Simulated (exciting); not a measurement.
# Cd (R-3m) in exciting: a series of runs, part 2 of 2

exciting (release sodium). The steps go on from the part before.

## (3) Band structure, RPBE, spin-orbit coupling, no magnetisation (cell strained at random at fixed volume)

run_exciting.py

```python
import subprocess
import xml.etree.ElementTree as ET
from ase.io import read
from ase.units import Bohr

atoms = read("Cd.cif")
rmt = {'Cd': 2.3}  # bohr
tasks = """
<groundstate do="fromscratch" ngridk="6 6 6" rgkmax="8" gmaxvr="14" lmaxapw="10" lmaxmat="10" lmaxvr="8" stype="Fermi Dirac" swidth="0.00183747" nempty="16" ValenceRelativity="none" epsengy="1e-05" epspot="1e-05" maxscl="60" outputlevel="normal" lmaxinr="1">
  <libxc exchange="XC_GGA_X_RPBE" correlation="XC_GGA_C_PBE"/>
  <spin spinorb="true"/>
</groundstate>
<properties>
  <bandstructure>
    <plot1d>
      <path steps="60">
        <point coord="-0.5 0 0" label="X"/>
        <point coord="0 0 0" label="G"/>
        <point coord="0 0 -0.5" label="Y" breakafter="true"/>
        <point coord="-0.5 0 -0.5" label="L"/>
        <point coord="0 0 0" label="G"/>
        <point coord="0 -0.5 0" label="Z" breakafter="true"/>
        <point coord="-0.5 -0.5 0" label="N"/>
        <point coord="0 0 0" label="G"/>
        <point coord="0 -0.5 -0.5" label="M" breakafter="true"/>
        <point coord="-0.5 -0.5 -0.5" label="R"/>
        <point coord="0 0 0" label="G"/>
      </path>
    </plot1d>
  </bandstructure>
  <chargedensityplot>
    <plot3d>
      <box grid="16 16 16">
        <origin coord="0 0 0"/>
        <point coord="1 0 0"/>
        <point coord="0 1 0"/>
        <point coord="0 0 1"/>
      </box>
    </plot3d>
  </chargedensityplot>
  <elfplot>
    <plot3d>
      <box grid="16 16 16">
        <origin coord="0 0 0"/>
        <point coord="1 0 0"/>
        <point coord="0 1 0"/>
        <point coord="0 0 1"/>
      </box>
    </plot3d>
  </elfplot>
  <exccplot>
    <plot3d>
      <box grid="16 16 16">
        <origin coord="0 0 0"/>
        <point coord="1 0 0"/>
        <point coord="0 1 0"/>
        <point coord="0 0 1"/>
      </box>
    </plot3d>
  </exccplot>
</properties>
"""

root = ET.Element("input")
ET.SubElement(root, "title").text = "Cd"
structure = ET.SubElement(root, "structure", speciespath="./", tshift="false")
crystal = ET.SubElement(structure, "crystal", scale="1.0")
for vector in atoms.cell / Bohr:
    ET.SubElement(crystal, "basevect").text = " ".join(f"{x:.12f}" for x in vector)
symbols = atoms.get_chemical_symbols()
for element in dict.fromkeys(symbols):
    species = ET.SubElement(structure, "species", speciesfile=element + ".xml", rmt=str(rmt[element]))
    for symbol, position in zip(symbols, atoms.get_scaled_positions(wrap=False)):
        if symbol == element:
            ET.SubElement(species, "atom", coord=" ".join(f"{x:.12f}" for x in position))
root.extend(ET.fromstring("<tasks>" + tasks + "</tasks>"))
ET.indent(root)
ET.ElementTree(root).write("input.xml")
subprocess.run(["exciting_smp"], check=True)
```

Cd.cif

```cif
data_Cd
_cell_length_a 3.07479862
_cell_length_b 3.04989311
_cell_length_c 3.08042265
_cell_angle_alpha 63.01878867
_cell_angle_beta 63.71160139
_cell_angle_gamma 63.31216658
_space_group_name_H-M_alt 'P1'
_space_group_name_Hall 'P 1'
_space_group_IT_number 1
loop_
_space_group_symop_operation_xyz
'x,y,z'
loop_
_atom_site_label
_atom_site_type_symbol
_atom_site_symmetry_multiplicity
_atom_site_Wyckoff_symbol
_atom_site_fract_x
_atom_site_fract_y
_atom_site_fract_z
_atom_site_occupancy
Cd1 Cd 1 a 0.0000000000 0.0000000000 0.0000000000 1
```

Potentials or basis: all-electron LAPW+lo, shipped species files, valence relativity none.

Launch:

```console
> OMP_NUM_THREADS=1 python run_exciting.py
```

Run time: 3.1 min. Hardware: 1 thread of Arm Neoverse V1, shared host; peak memory 0.12 GiB.

The run converged, but some of its settings lie outside the range that counts as converged (typed here: lmaxinr = 1; ValenceRelativity = none), so its numbers aren't taken as properties of the crystal.

Results:

- Band gap on the k mesh: none (metal or under the smearing width)
- All electrons inside the program's atomic spheres: Cd 45.93 (radii Cd 2.3 bohr)

Caveat: the k mesh is coarse (spacing up to 0.41 Å⁻¹), so the values aren't converged; total energies with spin-orbit coupling aren't reliable in this program, so none is listed and the log's shouldn't be used.

## (4) Equation of state, LDA, 20.62 Å³/atom (volume scaled by 0.94)

input.xml

```xml
<input>
  <title>Cd</title>
  <structure speciespath="./" tshift="false">
    <crystal scale="1.88972612463">
      <basevect>1.575203019200 0.909443887200 2.399287923100</basevect>
      <basevect>-1.575203019200 0.909443887200 2.399287923100</basevect>
      <basevect>0.000000000000 -1.818887774400 2.399287923100</basevect>
    </crystal>
    <species speciesfile="Cd.xml" rmt="2.3">
      <atom coord="0.000000000000 0.000000000000 0.000000000000"/>
    </species>
  </structure>
  <groundstate do="fromscratch" ngridk="10 10 10" rgkmax="9" gmaxvr="14" lmaxapw="10" lmaxmat="10" lmaxvr="8" xctype="LDA_PW" stype="Fermi Dirac" swidth="0.00183747" nempty="8" ValenceRelativity="iora*" epsengy="1e-05" epspot="1e-05" maxscl="60" outputlevel="normal"/>
</input>
```

Potentials or basis: all-electron LAPW+lo, shipped species files, valence relativity iora*.

Launch:

```console
> OMP_NUM_THREADS=1 exciting_smp
```

Wall time 39 s (1 thread of Arm Neoverse V1, shared host); peak memory 0.1 GiB.

It converged, with:

```yaml
Free_energy: -152138.9981 eV
Band_gap_on_the_k_mesh: none (metal or under the smearing width)
All_electrons_inside_the_program's_atomic_spheres: Cd 46.00 (radii Cd 2.3 bohr)
```

Caveat: the log's total energy holds no entropy term; the free energy is that total less TS from the occupations.

## (5) Equation of state, LDA, 21.06 Å³/atom (volume scaled by 0.96)

input.xml: that of step 4 with these lines changed.

```diff
@@ -4,5 +4,5 @@
     <crystal scale="1.88972612463">
-      <basevect>1.575203019200 0.909443887200 2.399287923100</basevect>
-      <basevect>-1.575203019200 0.909443887200 2.399287923100</basevect>
-      <basevect>0.000000000000 -1.818887774400 2.399287923100</basevect>
+      <basevect>1.586296363700 0.915848632600 2.416184873600</basevect>
+      <basevect>-1.586296363700 0.915848632600 2.416184873600</basevect>
+      <basevect>0.000000000000 -1.831697265300 2.416184873600</basevect>
     </crystal>
```

Launch:

```console
> OMP_NUM_THREADS=1 exciting_smp
```

Wall time 41 s (1 thread of Arm Neoverse V1, shared host); peak memory 0.1 GiB.

The run converged. Its results:

| Quantity | Value |
| --- | --- |
| Free energy | -152138.9915 eV |
| Band gap on the k mesh | none (metal or under the smearing width) |
| All electrons inside the program's atomic spheres | Cd 45.99 (radii Cd 2.3 bohr) |

Caveat: the log's total energy holds no entropy term; the free energy is that total less TS from the occupations.

## (6) Equation of state, LDA, 21.50 Å³/atom (volume scaled by 0.98)

input.xml: that of step 5 with these lines changed.

```diff
@@ -4,5 +4,5 @@
     <crystal scale="1.88972612463">
-      <basevect>1.586296363700 0.915848632600 2.416184873600</basevect>
-      <basevect>-1.586296363700 0.915848632600 2.416184873600</basevect>
-      <basevect>0.000000000000 -1.831697265300 2.416184873600</basevect>
+      <basevect>1.597236684400 0.922165029700 2.432848744200</basevect>
+      <basevect>-1.597236684400 0.922165029700 2.432848744200</basevect>
+      <basevect>0.000000000000 -1.844330059400 2.432848744200</basevect>
     </crystal>
```

Potentials or basis: all-electron LAPW+lo, shipped species files, valence relativity iora*.

Launch:

```console
> OMP_NUM_THREADS=1 exciting_smp
```

It took 41 s on 1 thread of Arm Neoverse V1, shared host; peak memory 0.1 GiB.

The run converged. Its results:

- Free energy: -152138.9816 eV
- Band gap on the k mesh: none (metal or under the smearing width)
- All electrons inside the program's atomic spheres: Cd 45.99 (radii Cd 2.3 bohr)

Caveat: the log's total energy holds no entropy term; the free energy is that total less TS from the occupations.

## (7) Equation of state, LDA, 21.94 Å³/atom

input.xml: that of step 6 with these lines changed.

```diff
@@ -4,5 +4,5 @@
     <crystal scale="1.88972612463">
-      <basevect>1.597236684400 0.922165029700 2.432848744200</basevect>
-      <basevect>-1.597236684400 0.922165029700 2.432848744200</basevect>
-      <basevect>0.000000000000 -1.844330059400 2.432848744200</basevect>
+      <basevect>1.608029151500 0.928396063500 2.449287410000</basevect>
+      <basevect>-1.608029151500 0.928396063500 2.449287410000</basevect>
+      <basevect>0.000000000000 -1.856792127000 2.449287410000</basevect>
     </crystal>
```

Launch:

```console
> OMP_NUM_THREADS=1 exciting_smp
```

Run time: 42 s. Hardware: 1 thread of Arm Neoverse V1, shared host; peak memory 0.1 GiB.

It converged, with:

```yaml
Free_energy: -152138.9697 eV
Band_gap_on_the_k_mesh: none (metal or under the smearing width)
All_electrons_inside_the_program's_atomic_spheres: Cd 45.98 (radii Cd 2.3 bohr)
```

Caveat: the log's total energy holds no entropy term; the free energy is that total less TS from the occupations.

## (8) Equation of state, LDA, 22.38 Å³/atom (volume scaled by 1.02)

input.xml: that of step 7 with these lines changed.

```diff
@@ -4,5 +4,5 @@
     <crystal scale="1.88972612463">
-      <basevect>1.608029151500 0.928396063500 2.449287410000</basevect>
-      <basevect>-1.608029151500 0.928396063500 2.449287410000</basevect>
-      <basevect>0.000000000000 -1.856792127000 2.449287410000</basevect>
+      <basevect>1.618678661500 0.934544561000 2.465508329100</basevect>
+      <basevect>-1.618678661500 0.934544561000 2.465508329100</basevect>
+      <basevect>0.000000000000 -1.869089122000 2.465508329100</basevect>
     </crystal>
```

Launch:

```console
> OMP_NUM_THREADS=1 exciting_smp
```

Wall time 43 s (1 thread of Arm Neoverse V1, shared host); peak memory 0.1 GiB.

The run converged. Its results:

- Free energy: -152138.9554 eV
- Band gap on the k mesh: none (metal or under the smearing width)
- All electrons inside the program's atomic spheres: Cd 45.97 (radii Cd 2.3 bohr)

Caveat: the log's total energy holds no entropy term; the free energy is that total less TS from the occupations.

## (9) Equation of state, LDA, 22.82 Å³/atom (volume scaled by 1.04)

input.xml: that of step 8 with these lines changed.

```diff
@@ -4,5 +4,5 @@
     <crystal scale="1.88972612463">
-      <basevect>1.618678661500 0.934544561000 2.465508329100</basevect>
-      <basevect>-1.618678661500 0.934544561000 2.465508329100</basevect>
-      <basevect>0.000000000000 -1.869089122000 2.465508329100</basevect>
+      <basevect>1.629189856500 0.940613202200 2.481518572100</basevect>
+      <basevect>-1.629189856500 0.940613202200 2.481518572100</basevect>
+      <basevect>0.000000000000 -1.881226404400 2.481518572100</basevect>
     </crystal>
```

Potentials or basis: all-electron LAPW+lo, shipped species files, valence relativity iora*.

Launch:

```console
> OMP_NUM_THREADS=1 exciting_smp
```

Run time: 44 s. Hardware: 1 thread of Arm Neoverse V1, shared host; peak memory 0.1 GiB.

It converged, with:

| Item | Value |
| --- | --- |
| Free energy | -152138.9390 eV |
| Band gap on the k mesh | none (metal or under the smearing width) |
| All electrons inside the program's atomic spheres | Cd 45.97 (radii Cd 2.3 bohr) |

Caveat: the log's total energy holds no entropy term; the free energy is that total less TS from the occupations.

## (10) Equation of state, LDA, 23.26 Å³/atom (volume scaled by 1.06)

input.xml: that of step 9 with these lines changed.

```diff
@@ -4,5 +4,5 @@
     <crystal scale="1.88972612463">
-      <basevect>1.629189856500 0.940613202200 2.481518572100</basevect>
-      <basevect>-1.629189856500 0.940613202200 2.481518572100</basevect>
-      <basevect>0.000000000000 -1.881226404400 2.481518572100</basevect>
+      <basevect>1.639567141700 0.946604530600 2.497324849000</basevect>
+      <basevect>-1.639567141700 0.946604530600 2.497324849000</basevect>
+      <basevect>0.000000000000 -1.893209061300 2.497324849000</basevect>
     </crystal>
```

Launch:

```console
> OMP_NUM_THREADS=1 exciting_smp
```

Run time: 42 s. Hardware: 1 thread of Arm Neoverse V1, shared host; peak memory 0.1 GiB.

Results (log left out):

* Free energy: -152138.9213 eV
* Band gap on the k mesh: none (metal or under the smearing width)
* All electrons inside the program's atomic spheres: Cd 45.96 (radii Cd 2.3 bohr)

Caveat: the log's total energy holds no entropy term; the free energy is that total less TS from the occupations.

## (11) Equation of state, LDA

This step only gathers the single runs of the series.

Results:

| Quantity | Value |
| --- | --- |
| Equilibrium volume | outside the volumes run |

Energy against volume, from the lowest point:
```tsv
volume (Å³/atom)	energy (meV/atom)
20.623	0.00
21.062	6.64
21.500	16.49
21.939	28.48
22.378	42.76
22.817	59.17
23.255	76.79
```

Caveat: the minimum lies near or beyond the end of the volumes run.
